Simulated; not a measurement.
# NiTe2 (P-3m1): one cell, many starting occupations

How far apart do the states of NiTe2 (P-3m1) lie when only the starting occupations change? Cell and atoms stay fixed.

The COD entry's cell or inner coordinates are ideal or old and differ from later refinements, so a difference from it is no clean test against experiment.

Program: an electronic-structure code. Level of theory: DFT PBE without U, plane waves, PAW. These are calculated values, not measurements.

### 1 The starting structure

The structure is trigonal, space group P-3m1 (No. 164). The conventional cell has a = 3.861 Å, b = 3.861 Å, c = 5.297 Å, α = 90.00°, β = 90.00°, γ = 120.00°. Ni (site symmetry -3m) has 6 Te at 2.59 Å as nearest neighbours. Around Te (site symmetry 3m) lie 3 Ni at 2.59 Å.

As a file:

```xyz
3
Lattice="3.8610 0.0000 0.0000 -1.9305 3.3437 0.0000 0.0000 0.0000 5.2970" Properties=species:S:1:pos:R:3 pbc="T T T"
Ni    0.0000    0.0000    0.0000
Te    0.0000    2.2291    1.3242
Te    1.9305    1.1146    3.9727
```

Magnetic order typed: ferromagnetic.

The runs: from atoms, symmetry kept, no search; natural orbitals of the symmetric run, filled by rank; random orbitals: single harmonics, first filling; random orbitals: fully mixed, first filling; random orbitals: drawn by pairs, first filling; from atoms, default search.

### 2 From atoms, symmetry kept, no search

The input, input.yaml:

```yaml
crystal:
  lattice:
    - [3.86099755, 0.0, 0.0]
    - [-1.93049878, 3.34372196, 0.0]
    - [0.0, 0.0, 5.29699907]
  atoms:
    - { symbol: Ni, position: [0.0, 0.0, 0.0], spin: 4.0 }
    - { symbol: Te, position: [0.3333333333, 0.6666666667, 0.25] }
    - { symbol: Te, position: [0.6666666667, 0.3333333333, 0.75] }
basis:
  ecutwfc: 420
  ecutrho_ratio: 4
kpoints:
  mp_grid: { grid: [6, 6, 4] }
hamiltonian:
  xc: pbe
scf:
  occupations: { method: gaussian, width: 0.05 }
  lower_state_search: "off"
  max_iter: 150
output:
  forces: true
  stress: true
  eigenvalues: true
  populations: true
  hubbard: { sites: [{ site: 0, l: d }] }
magnetization:
  spin_polarized: true
```

The run is started by

```sh
$ dft run input.yaml --threads 2 --pin off --max-ram 3072MiB --backend cpu --events-out ev --progress --plain --runs-dir out
```

The log of the run, cut to the lines that bear on the results:

```text
Warning: RAYON_NUM_THREADS=2 ignored (pool sized by the plan → 2); use --threads N
[...]
Pseudopotentials: kind: paw
Pseudopotential: Ni, paw, valence charge 18, recommended cutoff 420 eV (normal), Ni.paw
Pseudopotential: Te, paw, valence charge 16, recommended cutoff 420 eV (normal), Te.paw
Functional definition: PBE
[...]
Crystal: 3 atoms, lattice volume = 68.385 Å³
Basis set: ecut = 420 eV, 1325 PW (Γ), exchange–correlation on 54×54×72 points (8 copies of the dense FFT grid, shifted against one another)
Bands: 33, of which v1, the nominal top of the filled ones, is band 25 counted from 1 (24 counted from 0)
Symmetry: 12 space group operations
Space group: P-3m1 (ITA 164), of the structure as read, at distance tolerance 4.1e-5 Å
Magnetic group: BNS 164.85 (UNI 1315), of the structure as read, at distance tolerance 4.1e-5 Å
k-points: 24 of 144
[...]
Starting moments: Σ|m| = 4 μB on 1 of 3 sites
[...]
SCF iter   1: F=—  HF=-19799.174389 eV  |F-HF|=—  |Δ(HF+E_count)|=         —  Δρ=2.43e-1 (↑1.22e-1 ↓2.43e-1)  dr2=1.17e1  dr2_m=2.07e1  M=0.537 μB ∫|m|=0.712 μB  β_m=0.30  ethr=3.10e-3  ⟨swp⟩=7.9  Hψ=7105  notcnv=0  defer=3
[...]
spin=Collinear: Kerker preconditioning applied to the charge; magnetization (m = ρ↑ − ρ↓) channel mixes plain (no charge-response kernel on spin).
[...]
spin=Collinear: Resta preconditioning applied to the charge; magnetization (m = ρ↑ − ρ↓) channel mixes plain (no charge-response kernel on spin).
[...]
Magnetization: 0.0005 μB (25.0002 up, 24.9998 down)
Absolute magnetization: 0.0005 μB (∫|ρ↑−ρ↓|, with the PAW one-centre terms)
Spin contamination: 0.0000 ħ² per cell (⟨S²⟩ above its minimum at these occupations)
Per-site moments (μB) at R_I (Å): [(0.00030974595615152086, 1.0695400465330902), (3.0150840516626803e-5, 1.0695400465330902), (3.0150840516683388e-5, 1.0695400465330902)]
Free energy (F): -19800.290548 eV
[...]
E sigma→0 (E₀):  -19800.288464 eV
Entropy (-TS):   -0.004168 eV (-1.389 meV/atom)
Fermi energy:    12.296201 eV
[...]
--- Forces (eV/Å), atoms counted from 1 ---
  atom   1  Ni    -0.00000000     0.00000000     0.00000000
  atom   2  Te     0.00000000     0.00000000    -0.09662070
  atom   3  Te    -0.00000000     0.00000000     0.09662070
[...]
--- Stress (GPa, compression-positive) ---
        1.123207      -0.000000       0.000000
        0.000000       1.123207       0.000000
        0.000000      -0.000000       0.018677
  P = ⅓ Tr σ = 0.7550 GPa (7.550 kbar)
--- Band table (eV; the first three rows and the last of 48) ---
[...]
--- Löwdin populations: 3 sites ---
  site symbol       q [e]    m [muB]
     0     Ni     17.5806     0.0003
     1     Te     16.0536     0.0001
     2     Te     16.0536     0.0001
  spilling = 0.006244 (of n_electrons = 50.000000)
--- Occupation matrices: 1 shell (Löwdin-built; ε = 2.00e-2, provisional) ---
  Ni0 d_3D: site group D3d (-3m)
  Ni0 d_3D up     Tr n = 4.4554  λ = 0.782 0.782 0.962 0.965 0.965  [2× xz 0.33 Eg(1.00) | 3× z2 0.33 Eg(0.67)]
  Ni0 d_3D dn     Tr n = 4.4551  λ = 0.782 0.782 0.962 0.965 0.965  [2× xz 0.33 Eg(1.00) | 3× z2 0.33 Eg(0.67)]
  Tr n, λ and their labels are of the run-group-symmetrised matrices; stabiliser: 24 of 24 elements of G0×{1,Θ} (closed), max defect 2.6e-4 at τ = 4.2e-3
```

It took 17 s on 2 threads of Arm Neoverse N1, shared host; peak memory 0.4 GiB.

It ends with no gap, pressure 0.8 GPa, no moment over 0.05 μB in any sphere, largest force component 0.10 eV/Å, 12 symmetry operations imposed.

The shells' filling, with natural orbitals sorted by occupation:

```
         shell  channel  electrons  over 0.8  0.2 to 0.8  under 0.2
Ni 3d (atom 1)       up       4.46         3           2          0
Ni 3d (atom 1)     down       4.45         3           2          0
```

### 3 Natural orbitals of the symmetric run, filled by rank

Edit input.yaml of step 2 so:

```diff
@@ -16,2 +16,21 @@
   xc: pbe
+  hubbard:
+    sites:
+      - { site: 0, l: d, u_eff: 0.0, starting_ns: [{ spin: up, occupation_matrix: s0up }, { spin: down, occupation_matrix: s0down }] }
+    occupation_matrices:
+      s0up:
+        matrix:
+          - [0.97, 0.0, 0.0, 0.0, 0.0]
+          - [0.0, 0.97, 0.0, 0.0, 0.0]
+          - [0.0, 0.0, 0.97, 0.0, 0.0]
+          - [0.0, 0.0, 0.0, 0.97, 0.0]
+          - [0.0, 0.0, 0.0, 0.0, 0.97]
+      s0down:
+        matrix:
+          - [0.02, 0.0, 0.0, 0.0, 0.0]
+          - [0.0, 0.34314, 0.0, 0.0, -0.45007]
+          - [0.0, 0.0, 0.02, 0.0, 0.0]
+          - [0.0, 0.0, 0.0, 0.02, 0.0]
+          - [0.0, -0.45007, 0.0, 0.0, 0.64686]
+    ns_hold: { iters: 10 }
 scf:
@@ -26,2 +45,6 @@
   hubbard: { sites: [{ site: 0, l: d }] }
+  write_density: true
+  write_potential: true
+  elf: true
+  volumetric_format: npy
 magnetization:
```

The typed matrices put 0.97 on the chosen orbitals and 0.02 on the others, and are held for 10 cycles.

The run is started by

```sh
$ dft run input.yaml --threads 2 --pin off --max-ram 3072MiB --backend cpu --events-out ev --progress --plain --runs-dir out
```

The log of the run, cut to the lines that bear on the results:

```text
Warning: crystal.symmetry: narrowed to the stabiliser of the occupation matrices — unitary ops 12 → 4; lowered by the specified shell (site 0, l: d); largest admitted image defect 1.9e-9, smallest excluded 4.7e-1 — at a splitting's scale: the group the occupation matrices' own texture admits
Warning: RAYON_NUM_THREADS=2 ignored (pool sized by the plan → 2); use --threads N
Ni: projections on atomic orbitals take those of the free atom [Ne] 3s2 3p6 3d8 4s2, of charge +0.00 (hamiltonian.pseudopotentials.projection_atoms); the dataset's partial waves leave at most 1.6e-6 of an orbital's norm unspanned inside its sphere
Te: projections on atomic orbitals take those of the free atom [Kr] 4d10 5s2 5p4, of charge +0.00 (hamiltonian.pseudopotentials.projection_atoms); the dataset's partial waves leave at most 7.8e-6 of an orbital's norm unspanned inside its sphere
[...]
Pseudopotentials: kind: paw
Pseudopotential: Ni, paw, valence charge 18, recommended cutoff 420 eV (normal), Ni.paw
Pseudopotential: Te, paw, valence charge 16, recommended cutoff 420 eV (normal), Te.paw
Functional definition: PBE
[...]
Crystal: 3 atoms, lattice volume = 68.385 Å³
[...]
WARN: hamiltonian.hubbard: on 1 of 2 specified blocks the occupation matrix of this SCF's result fails the test of the specified filling. At site 0 ↓ (sites count from 0 in the list of atoms of the cell that this SCF solves) the least filled combination of the orbitals specified full has [...]
  atom   3  Te    -0.00000000     0.00000014     0.09662076
[...]
--- Stress (GPa, compression-positive) ---
        1.123209       0.000000       0.000000
        0.000000       1.123208      -0.000001
        0.000000      -0.000001       0.018680
  P = ⅓ Tr σ = 0.7550 GPa (7.550 kbar)
--- Band table (eV; the first three rows and the last of 94) ---
[...]
Occupation matrices written to <dir>
--- Löwdin populations: 3 sites ---
  site symbol       q [e]    m [muB]
     0     Ni     17.5807     0.0003
     1     Te     16.0543     0.0001
     2     Te     16.0543     0.0001
  spilling = 0.006212 (of n_electrons = 50.000000)
--- Occupation matrices: 1 shell (run DFT+U table (all-electron-ortho-atomic); ε = 2.00e-2, provisional) ---
  Ni0 d_3D: site group D3d (-3m)
  Ni0 d_3D up     Tr n = 4.4310  λ = 0.771 0.771 0.961 0.964 0.964  [2× yz 0.33 Eg(1.00) | 3× z2 0.33 Eg(0.67)]
  Ni0 d_3D dn     Tr n = 4.4307  λ = 0.771 0.771 0.961 0.964 0.964  [2× xz 0.33 Eg(1.00) | 3× z2 0.33 Eg(0.67)]
  specified occupation → Ni0 d_3D up: matrix, ‖Δ‖_F = 0.2821, Tr Δ = +0.4190, displaced = 0.2095, d_λ = 0.2821; orbital distance = 0.0000
  specified occupation → Ni0 d_3D dn: matrix, ‖Δ‖_F = 1.7041, Tr Δ = -3.3807, displaced = 1.6960, d_λ = 1.7041; orbital distance = 0.8165
  Tr n, λ and their labels are of the run-group-symmetrised matrices; stabiliser: 24 of 24 elements of G0×{1,Θ} (closed), max defect 2.6e-4 at τ = 4.2e-3
```

It took 56 s on 2 threads of Arm Neoverse N1, shared host; peak memory 0.51 GiB.

End state: no gap, pressure 0.8 GPa, no moment over 0.05 μB in any sphere, largest force component 0.10 eV/Å, 4 symmetry operations imposed. The program reports that the typed filling wasn't kept.

The shells' filling, with natural orbitals sorted by occupation:

```
         shell  channel  electrons  over 0.8  0.2 to 0.8  under 0.2
Ni 3d (atom 1)       up       4.43         3           2          0
Ni 3d (atom 1)     down       4.43         3           2          0
```

Density in a lattice plane of the grid's cell (edges 3.86 and 5.30 Å, at 0.000 of the third edge), which holds Ni.

Values in e/Å³, 12 rows by 8 columns:
```
13.31  3.12  0.36  0.23  0.22  0.23  0.36  3.12
 0.77  0.42  0.27  0.30  0.33  0.30  0.27  0.42
 0.15  0.15  0.21  0.32  0.40  0.32  0.21  0.15
 0.07  0.08  0.14  0.25  0.32  0.25  0.14  0.08
 0.03  0.04  0.08  0.15  0.19  0.15  0.08  0.04
 0.02  0.03  0.06  0.11  0.14  0.11  0.06  0.03
 0.03  0.04  0.08  0.15  0.19  0.15  0.08  0.04
 0.07  0.08  0.14  0.25  0.32  0.25  0.14  0.08
 0.15  0.15  0.21  0.32  0.40  0.32  0.21  0.15
 0.77  0.42  0.27  0.30  0.33  0.30  0.27  0.42
13.31  3.12  0.36  0.23  0.22  0.23  0.36  3.12
60.69 10.66  0.47  0.20  0.16  0.20  0.47 10.66
```
Columns run along the first of these edges and rows up along the second, over one cell in 8 and 12 even steps from the bottom left corner. Atoms in the plane (fractional): Ni at (0.00, 0.00).

ELF in the same plane.

Values, 12 rows by 8 columns:
```
0.44 0.26 0.20 0.39 0.39 0.39 0.20 0.26
0.21 0.18 0.39 0.54 0.50 0.54 0.39 0.18
0.18 0.24 0.49 0.56 0.52 0.56 0.49 0.24
0.11 0.17 0.40 0.56 0.56 0.56 0.40 0.17
0.03 0.06 0.20 0.39 0.47 0.39 0.20 0.06
0.02 0.03 0.10 0.22 0.28 0.22 0.10 0.03
0.03 0.06 0.20 0.39 0.47 0.39 0.20 0.06
0.11 0.17 0.40 0.56 0.56 0.56 0.40 0.17
0.18 0.24 0.49 0.56 0.52 0.56 0.49 0.24
0.21 0.18 0.39 0.54 0.50 0.54 0.39 0.18
0.44 0.26 0.20 0.39 0.39 0.39 0.20 0.26
0.73 0.39 0.17 0.26 0.24 0.26 0.17 0.39
```
Columns run along the first of these edges and rows up along the second, over one cell in 8 and 12 even steps from the bottom left corner. Atoms in the plane (fractional): Ni at (0.00, 0.00).

Both are smooth fields of the valence electrons: close to the nuclei they are not physical.

The highest ELF values outside the cores: 0.66 beside Te, off the lines to its neighbours, 1.2 Å from Te.

ELF in the plane through atom 1 (Ni) and two of its nearest Te neighbours, 7.2 Å on a side, that atom in the middle and its first bond to the right.

Ten even steps from '0' (0.03) to '9' (0.73):
```
6667786214887777642222333
7667786237764346773223322
7777885257730003783247742
7888752157630003673247742
2344320137763235663223332
1233321014787766543332222
4777775322455664335678775
8766667742222222456555677
7620036852345422575300267
7501015752369632575101057
7620035752245432586300267
7765556542222222477666678
5778765334665542235777774
2222333456677874101233321
2333223665323677310234432
2477423763000367512578887
2477423873000377525887777
2233223776434677326877667
3332222467777884126877666
```
Atoms in the plane (Å from the middle): Te (-2.6, 0.0), Ni (-2.9, -2.6), Te (-0.3, -2.6), Te (0.3, 2.6), Ni (0.0, 0.0), Te (2.6, 0.0), Ni (2.9, 2.6).

### 4 Random orbitals: single harmonics, first filling

Edit input.yaml of step 3 so:

```diff
@@ -29,8 +29,8 @@
         matrix:
-          - [0.02, 0.0, 0.0, 0.0, 0.0]
-          - [0.0, 0.34314, 0.0, 0.0, -0.45007]
+          - [0.97, 0.0, 0.0, 0.0, 0.0]
+          - [0.0, 0.02, 0.0, 0.0, 0.0]
           - [0.0, 0.0, 0.02, 0.0, 0.0]
           - [0.0, 0.0, 0.0, 0.02, 0.0]
-          - [0.0, -0.45007, 0.0, 0.0, 0.64686]
-    ns_hold: { iters: 10 }
+          - [0.0, 0.0, 0.0, 0.0, 0.02]
+    ns_hold: { iters: 12 }
 scf:
```

The typed matrices put 0.97 on the chosen orbitals and 0.02 on the others, and are held for 12 cycles.

The run is started by

```sh
$ dft run input.yaml --threads 2 --pin off --max-ram 3072MiB --backend cpu --events-out ev --progress --plain --runs-dir out
```

The log of the run, cut to the lines that bear on the results:

```text
Warning: RAYON_NUM_THREADS=2 ignored (pool sized by the plan → 2); use --threads N
Ni: projections on atomic orbitals take those of the free atom [Ne] 3s2 3p6 3d8 4s2, of charge +0.00 (hamiltonian.pseudopotentials.projection_atoms); the dataset's partial waves leave at most 1.6e-6 of an orbital's norm unspanned inside its sphere
Te: projections on atomic orbitals take those of the free atom [Kr] 4d10 5s2 5p4, of charge +0.00 (hamiltonian.pseudopotentials.projection_atoms); the dataset's partial waves leave at most 7.8e-6 of an orbital's norm unspanned inside its sphere
[...]
Pseudopotentials: kind: paw
Pseudopotential: Ni, paw, valence charge 18, recommended cutoff 420 eV (normal), Ni.paw
Pseudopotential: Te, paw, valence charge 16, recommended cutoff 420 eV (normal), Te.paw
Functional definition: PBE
[...]
Crystal: 3 atoms, lattice volume = 68.385 Å³
Basis set: ecut = 420 eV, 1325 PW (Γ), exchange–correlation on 54×54×72 points (8 copies of the dense FFT grid, shifted against one another)
[...]
WARN: hamiltonian.hubbard: on 1 of 2 specified blocks the occupation matrix of this SCF's result fails the test of the specified filling. At site 0 ↓ (sites count from 0 in the list of atoms of the cell that this SCF solves) the least filled combination of the orbitals specified full has [...]
       -0.000000       1.123204       0.000000
        0.000000      -0.000000       0.018688
  P = ⅓ Tr σ = 0.7550 GPa (7.550 kbar)
--- Band table (eV; the first three rows and the last of 48) ---
[...]
Occupation matrices written to <dir>
--- Löwdin populations: 3 sites ---
  site symbol       q [e]    m [muB]
     0     Ni     17.5807     0.0010
     1     Te     16.0543     0.0003
     2     Te     16.0543     0.0003
  spilling = 0.006212 (of n_electrons = 50.000000)
--- Occupation matrices: 1 shell (run DFT+U table (all-electron-ortho-atomic); ε = 2.00e-2, provisional) ---
  Ni0 d_3D: site group D3d (-3m)
  Ni0 d_3D up     Tr n = 4.4314  λ = 0.771 0.771 0.961 0.964 0.964  [2× xz 0.33 Eg(1.00) | 3× z2 0.33 Eg(0.67)]
  Ni0 d_3D dn     Tr n = 4.4304  λ = 0.770 0.770 0.961 0.964 0.964  [2× xz 0.33 Eg(1.00) | 3× z2 0.33 Eg(0.67)]
  specified occupation → Ni0 d_3D up: matrix, ‖Δ‖_F = 0.2818, Tr Δ = +0.4186, displaced = 0.2093, d_λ = 0.2818; orbital distance = 0.0000
  specified occupation → Ni0 d_3D dn: matrix, ‖Δ‖_F = 1.7059, Tr Δ = -3.3804, displaced = 1.6994, d_λ = 1.7039; orbital distance = 0.8165
  Tr n, λ and their labels are of the run-group-symmetrised matrices; stabiliser: 24 of 24 elements of G0×{1,Θ} (closed), max defect 9.0e-4 at τ = 4.2e-3
```

It took 28 s on 2 threads of Arm Neoverse N1, shared host; peak memory 0.45 GiB.

It ends with no gap, pressure 0.8 GPa, no moment over 0.05 μB in any sphere, largest force component 0.10 eV/Å, 12 symmetry operations imposed. The program reports that the typed filling wasn't kept.

The shells' filling, with natural orbitals sorted by occupation:

```
         shell  channel  electrons  over 0.8  0.2 to 0.8  under 0.2
Ni 3d (atom 1)       up       4.43         3           2          0
Ni 3d (atom 1)     down       4.43         3           2          0
```

Density in a lattice plane of the grid's cell (edges 3.86 and 5.30 Å, at 0.000 of the third edge), which holds Ni.

Values in e/Å³, 12 rows by 8 columns:
```
13.31  3.12  0.36  0.23  0.22  0.23  0.36  3.12
 0.77  0.42  0.27  0.30  0.33  0.30  0.27  0.42
 0.15  0.15  0.21  0.32  0.40  0.32  0.21  0.15
 0.07  0.08  0.14  0.25  0.32  0.25  0.14  0.08
 0.03  0.04  0.08  0.15  0.19  0.15  0.08  0.04
 0.02  0.03  0.06  0.11  0.14  0.11  0.06  0.03
 0.03  0.04  0.08  0.15  0.19  0.15  0.08  0.04
 0.07  0.08  0.14  0.25  0.32  0.25  0.14  0.08
 0.15  0.15  0.21  0.32  0.40  0.32  0.21  0.15
 0.77  0.42  0.27  0.30  0.33  0.30  0.27  0.42
13.31  3.12  0.36  0.23  0.22  0.23  0.36  3.12
60.69 10.66  0.47  0.20  0.16  0.20  0.47 10.66
```
Columns run along the first of these edges and rows up along the second, over one cell in 8 and 12 even steps from the bottom left corner. Atoms in the plane (fractional): Ni at (0.00, 0.00).

ELF in the same plane.

Values, 12 rows by 8 columns:
```
0.44 0.26 0.20 0.39 0.39 0.39 0.20 0.26
0.21 0.18 0.39 0.54 0.50 0.54 0.39 0.18
0.18 0.24 0.49 0.56 0.52 0.56 0.49 0.24
0.11 0.17 0.40 0.56 0.56 0.56 0.40 0.17
0.03 0.06 0.20 0.39 0.47 0.39 0.20 0.06
0.02 0.03 0.10 0.22 0.28 0.22 0.10 0.03
0.03 0.06 0.20 0.39 0.47 0.39 0.20 0.06
0.11 0.17 0.40 0.56 0.56 0.56 0.40 0.17
0.18 0.24 0.49 0.56 0.52 0.56 0.49 0.24
0.21 0.18 0.39 0.54 0.50 0.54 0.39 0.18
0.44 0.26 0.20 0.39 0.39 0.39 0.20 0.26
0.73 0.39 0.17 0.26 0.24 0.26 0.17 0.39
```
Columns run along the first of these edges and rows up along the second, over one cell in 8 and 12 even steps from the bottom left corner. Atoms in the plane (fractional): Ni at (0.00, 0.00).

Both are smooth fields of the valence electrons: close to the nuclei they are not physical.

Maxima of ELF outside the ion cores: 0.66 beside Te, off the lines to its neighbours, 1.2 Å from Te.

ELF in the plane through atom 1 (Ni) and two of its nearest Te neighbours, 7.2 Å on a side, that atom in the middle and its first bond to the right.

Ten even steps from '0' (0.03) to '9' (0.73):
```
6667786214887777642222333
7667786237764346773223322
7777885257730003783247742
7888752157630003673247742
2344320137763235663223332
1233321014787766543332222
4777775322455664335678775
8766667742222222456555677
7620036852345422575300267
7501015752369632575101057
7620035752245432586300267
7765556542222222477666678
5778765334665542235777774
2222333456677874101233321
2333223665323677310234432
2477423763000367512578887
2477423873000377525887777
2233223776434677326877667
3332222467777884126877666
```
Atoms in the plane (Å from the middle): Te (-2.6, 0.0), Ni (-2.9, -2.6), Te (-0.3, -2.6), Te (0.3, 2.6), Ni (0.0, 0.0), Te (2.6, 0.0), Ni (2.9, 2.6).

[end of part 1 of 2]
